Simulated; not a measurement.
# Sn2Pt (Fm-3m): relaxation of cell and atoms with BLYP+D3(BJ)

Aim: the relaxation of cell and atoms of Sn2Pt with BLYP+D3(BJ).

Program: an electronic-structure code. These are calculated values, not measurements. Logs are shortened: lines on timing, memory, paths and dates and some standing lists are left out, and cuts for length are marked.

## Step 1: Starting point

Symmetry: Fm-3m, No. 225, cubic system. Conventional cell: a = 6.425 Å, b = 6.425 Å, c = 6.425 Å, α = 90.00°, β = 90.00°, γ = 90.00°. Around Pt (site symmetry m-3m) lie 8 Sn at 2.78 Å. Around Sn (site symmetry -43m) lie 4 Pt at 2.78 Å.

## Step 2: Relaxation of cell and atoms, BLYP+D3(BJ)

input.yaml

```yaml
crystal:
  lattice:
    - [0.0, 3.2125, 3.2125]
    - [3.2125, 0.0, 3.2125]
    - [3.2125, 3.2125, 0.0]
  atoms:
    - { symbol: Pt, position: [0.0, 0.0, 0.0] }
    - { symbol: Sn, position: [0.75, 0.75, 0.75] }
    - { symbol: Sn, position: [0.25, 0.25, 0.25] }
hamiltonian:
  xc: blyp
  pseudopotentials: { kind: paw }
  dispersion: d3bj
kpoints:
  mp_grid: { grid: [7, 7, 7] }
scf:
  occupations: { method: fermi_dirac, width: 0.05 }
output:
  forces: true
  stress: true
  eigenvalues: true
relax:
  f_tol: 0.01
  max_steps: 40
  cell: { stress_tol: 0.05 }
```

Potentials or basis: built-in PAW.

Launch:

```console
$ dft run input.yaml --threads 2 --pin off --max-ram 5632MiB --backend cpu --events-out ev --progress --plain --runs-dir out
```

The program printed:

```text
Warning: RAYON_NUM_THREADS=2 ignored (pool sized by the plan → 2); use --threads N
Engine: dft, x86_64-unknown-linux-gnu
Pseudopotentials: kind: paw
Pseudopotential: Pt, paw, valence charge 18, recommended cutoff 420 eV (normal), Pt.paw
Pseudopotential: Sn, paw, valence charge 14, recommended cutoff 420 eV (normal), Sn.paw
Functional definition: BLYP
  parameter beta = 0.0042
  parameter a = 0.04918
  parameter b = 0.132
  parameter c = 0.2533
  parameter d = 0.349
  exchange = b88_x(beta = beta)
  correlation = lyp_c(a = a, b = b, c = c, d = d)
Crystal: 3 atoms, lattice volume = 66.307 Å³
Basis set: ecut = 420 eV, 1291 PW (Γ), exchange–correlation on 64×64×64 points (8 copies of the dense FFT grid, shifted against one another)
Bands: 28, of which v1, the nominal top of the filled ones, is band 23 counted from 1 (22 counted from 0)
Symmetry: 48 space group operations
Space group: Fm-3m (ITA 225), of the structure as read, at distance tolerance 4.0e-5 Å
k-points: 20 of 343
Non-local potential: Pt, projectors of the file, l = 0: 3, l = 1: 2, l = 2: 2, l = 3: 1
Non-local potential: Sn, projectors of the file, l = 0: 2, l = 1: 2, l = 2: 2, l = 3: 2
PAW form: soft (Blöchl's): semilocal exchange-correlation on the pseudo side does not see the compensation charge
PAW frozen core: Pt, regenerated for the run's functional, and the local potential with it (the file was generated under x = pbe(κ = 0.804, μ = 0.2195149727645171), c = pbe(β = 0.06672455060314922))
PAW frozen core: Sn, regenerated for the run's functional, and the local potential with it (the file was generated under x = pbe(κ = 0.804, μ = 0.2195149727645171), c = pbe(β = 0.06672455060314922))
PAW one-centre angular grid: Pt, 590 points (default); XC on 64 Gauss nodes
PAW one-centre angular grid: Sn, 590 points (default); XC on 64 Gauss nodes
Initial density: superposition of atomic densities (neutral atoms: chi_scale 0, normalization atom), corrected by the library's trained network
Initial wavefunctions: pseudopotential atomic-orbital guess
Functional: x = b88, c = lyp
SCF iter   1: F=—  HF=-24634.567874 eV  |F-HF|=—  |Δ(HF+E_count)|=         —  Δρ=9.92e-3  dr2=9.19e-2  ethr=1.77e-3  ⟨swp⟩=6.5  Hψ=2394  notcnv=0
preconditioner: auto → LDOS  [metal: Δε(μ)=0.081 eV  Ē_g=17.259 eV  σ=0.050 eV  W_gap=0.38  n_scr=14 (ndim 8)  ℏωp=28.1 eV  f_vac=0.043  D(μ)=1.28/eV (n_scr^D=8)  β→1.0]
SCF iter   2: F=—  HF=-24634.564700 eV  |F-HF|=—  |Δ(HF+E_count)|=   3.17e-3  Δρ=9.01e-3  dr2=6.78e-2  ethr=2.00e-4  ⟨swp⟩=2.1  Hψ=972  notcnv=0  defer=1
SCF iter   3: F=—  HF=-24634.551826 eV  |F-HF|=—  |Δ(HF+E_count)|=   1.29e-2  Δρ=1.45e-3  dr2=1.92e-3  ethr=1.47e-4  ⟨swp⟩=2.0  Hψ=796  notcnv=0  defer=1
SCF iter   4: F=—  HF=-24634.551621 eV  |F-HF|=—  |Δ(HF+E_count)|=   2.05e-4  Δρ=2.34e-4  dr2=2.83e-5  ethr=4.18e-6  ⟨swp⟩=2.0  Hψ=707  notcnv=0  defer=1
SCF iter   5: F=—  HF=-24634.551628 eV  |F-HF|=—  |Δ(HF+E_count)|=   6.58e-6  Δρ=4.52e-5  dr2=6.71e-7  ethr=6.16e-8  ⟨swp⟩=2.0  Hψ=937  notcnv=0  defer=1
SCF iter   6: F=-24634.551629 eV  HF=-24634.551629 eV  |F-HF|=4.08e-8  |Δ(HF+E_count)|=   1.32e-6  Δρ=7.92e-6  dr2=2.86e-8  ethr=2.17e-10  ⟨swp⟩=7.0  Hψ=2632  notcnv=0
[... 70 lines left out ...]
basis re-selected at this cell: Δ(F+E_penalty+E_count) = -1.528e-10 eV, ΔP = -0.000 GPa vs the last step (what re-selecting the basis moved, of the pressure what is left beyond the Pulay correction that the steps carried, after the strain that the cell walked since its last selection, with what the two solves' SCF thresholds leave and, on support functions, any second-order correction that the steps lacked; it is no measure of the basis error at this ecutwfc). This SCF's stress stands 6.77e-4 GPa from its target on what of the cell is left free (relax.cell.stress_tol is 5.00e-2 GPa) and its largest allowed force component is 5.24e-17 eV/Å (relax.f_tol is 1.00e-2 eV/Å): within both
SCF converged after 4 iterations
Free energy (F): -24634.580901 eV
Harris-Foulkes:  -24634.580901 eV  (|F-HF|=0.00e0)
Internal energy: -24634.568355 eV  (E = F + TS)
E sigma→0 (E₀):  -24634.574628 eV
Entropy (-TS):   -0.012546 eV (-4.182 meV/atom)
Fermi energy:    14.536722 eV
--- Per-component energies (eV) ---
  E_band       = -369.829013
  E_kinetic    = 1017.698151
  E_local      = -3890.195264  (includes V_loc(G=0)·N_el)
  E_nonlocal   = 132.205920
  E_hartree    = 1926.914876
  E_xc         = -1019.934166
  E_vxc        = -488.536506  (∫ρ·V_xc dr)
  E_paw        = -17795.792178  (= ΣΔE_a)
  E_vpaw       = -994.831293  (= ΣTr[D̂ρ^β])
  E_aug_tail   = 0.000175  (compensation charges beyond the density's cutoff)
  E_ewald      = -5001.997629
  E_disp       = -3.355149  (pairwise vdW)
  E_core_change = -0.113091  (= ΣΔE_core)
  E_smearing   = -0.012546  (= −TS)
  E_closure    = 0.000000  (closes the sum)
  Σ components = -24634.580901   (vs F -24634.580901, Δ=0.00e0)
--- Forces (eV/Å), atoms counted from 1 ---
  atom   1  Pt    -0.00000000     0.00000000     0.00000000
  atom   2  Sn     0.00000000    -0.00000000     0.00000000
  atom   3  Sn    -0.00000000     0.00000000     0.00000000
  max |Σ_I F_I| component: 5.55e-17 eV/Å
--- Stress (GPa, compression-positive) ---
       -0.000677       0.000000       0.000000
        0.000000      -0.000677      -0.000000
        0.000000      -0.000000      -0.000677
  P = ⅓ Tr σ = -0.0007 GPa (-0.007 kbar)
--- Band table (eV; the first three rows and the last of 20) ---
  k-point 0: bands = ["-84.3974", "-38.6016", "-38.6016", "-38.6016", "-7.5310", "-7.5310", "-7.4376", "-7.4376", "-7.4376", "-7.3119", "-7.3119", "-7.3119", "-7.2099", "-7.2099", "2.9131", "9.3630", "9.3630", "9.3630", "10.9573", "10.9573", "11.1289", "16.7634", "16.7634", "16.7634", "17.1441", "17.1441", "17.1441", "18.5652"]
  k-point 1: bands = ["-84.3974", "-38.6017", "-38.6017", "-38.6017", "-7.5153", "-7.5153", "-7.4348", "-7.4310", "-7.4310", "-7.3177", "-7.3177", "-7.3161", "-7.2263", "-7.2263", "3.1454", "8.6106", "9.4609", "9.4609", "10.9112", "10.9112", "11.8923", "14.5651", "15.8540", "15.8540", "17.1528", "17.4378", "17.4378", "18.4999"]
  k-point 2: bands = ["-84.3974", "-38.6019", "-38.6017", "-38.6017", "-7.4714", "-7.4714", "-7.4226", "-7.4129", "-7.4129", "-7.3342", "-7.3342", "-7.3317", "-7.2717", "-7.2717", "3.8155", "7.4773", "9.6737", "9.6737", "10.8720", "10.8720", "11.7215", "13.8509", "14.7658", "14.7658", "16.3383", "17.3034", "17.3034", "19.3171"]
  k-point 19: bands = ["-84.3974", "-38.6020", "-38.6019", "-38.6017", "-7.4591", "-7.4498", "-7.4255", "-7.4027", "-7.3732", "-7.3672", "-7.3475", "-7.3306", "-7.2986", "-7.2821", "6.2274", "6.2901", "8.6040", "9.4811", "10.5417", "10.7508", "11.0011", "11.2844", "12.4272", "15.6495", "17.1810", "18.6618", "20.1182", "20.2425"]
--- Relaxed structure (5 steps of the walk, 4 accepted, 2 SCFs on fresh bases) ---
  F+E_penalty+E_count = -24634.58090145 eV   max|allowed force component| = 5.243e-17 eV/Å   (the final SCF, on the basis selected at the relaxed cell)
  cell:  # Å, volume = 68.7696 Å³
    - [3.8056059904751693e-34, 3.2517880904704564, 3.2517880904704564]
    - [3.2517880904704564, -7.722673271420142e-35, 3.2517880904704564]
    - [3.2517880904704564, 3.2517880904704564, -5.10333355169699e-34]
  atoms:
    - { symbol: Pt, position: [-4.55357949994277e-37, -5.997714712781806e-36, -1.3933953269824972e-35] }
    - { symbol: Sn, position: [0.7499999999999999, 0.7499999999999999, 0.7499999999999999] }
    - { symbol: Sn, position: [0.24999999999999997, 0.24999999999999997, 0.24999999999999997] }
```

Wall time 4.8 s (2 threads of Intel Xeon 6975P-C (Granite Rapids), shared host); peak memory 0.38 GiB.

What came out:

```yaml
Free_energy: -24634.5809 eV
Relaxed_volume: 22.92 Å³/atom
Relaxed_cell: a = 4.599 Å, b = 4.599 Å, c = 4.599 Å, α = 60.00°, β = 60.00°, γ = 60.00°
Space_group_after_relaxing_to_0.05_Å: Fm-3m (No. 225)
Energy_gained_by_relaxing: 9.8 meV/atom
Ionic_steps: 6
Pressure_after_relaxing: 0.0 GPa
Band_gap_on_the_k_mesh: none (metal or under the smearing width)
```

The path:
```
step  energy change (eV)  largest force (eV/Å)  volume (Å³)
   1              0.0000                0.0000        66.31
   2             -0.0275                0.0000        69.15
   3             -0.0283                0.0000        68.81
   4             -0.0293                0.0000        68.81
   5             -0.0293                0.0000        68.77
   6             -0.0293                0.0000        68.77
```

Final structure:
```
CELL_PARAMETERS angstrom
0.00000 3.25179 3.25179
3.25179 0.00000 3.25179
3.25179 3.25179 0.00000
ATOMIC_POSITIONS crystal
Pt 0.00000 0.00000 0.00000
Sn 0.75000 0.75000 0.75000
Sn 0.25000 0.25000 0.25000
```

Levels at points of the mesh, in eV from the Fermi level:
```
           k point  band 19  band 20  band 21  band 22  band 23  band 24  band 25  band 26  band 27  band 28
(0.00, 0.00, 0.00)    -3.58    -3.58    -3.41     2.23     2.23     2.23     2.61     2.61     2.61     4.03
```

Caveat: the plane-wave basis is chosen anew once the cell has moved, so the energies of steps on either side of that aren't comparable; pairwise dispersion overbinds metals, which lowers pressure and volume; the PAW data sets come from PBE, with cores solved anew for the run's functional, which leaves a small shift of forces and pressure.
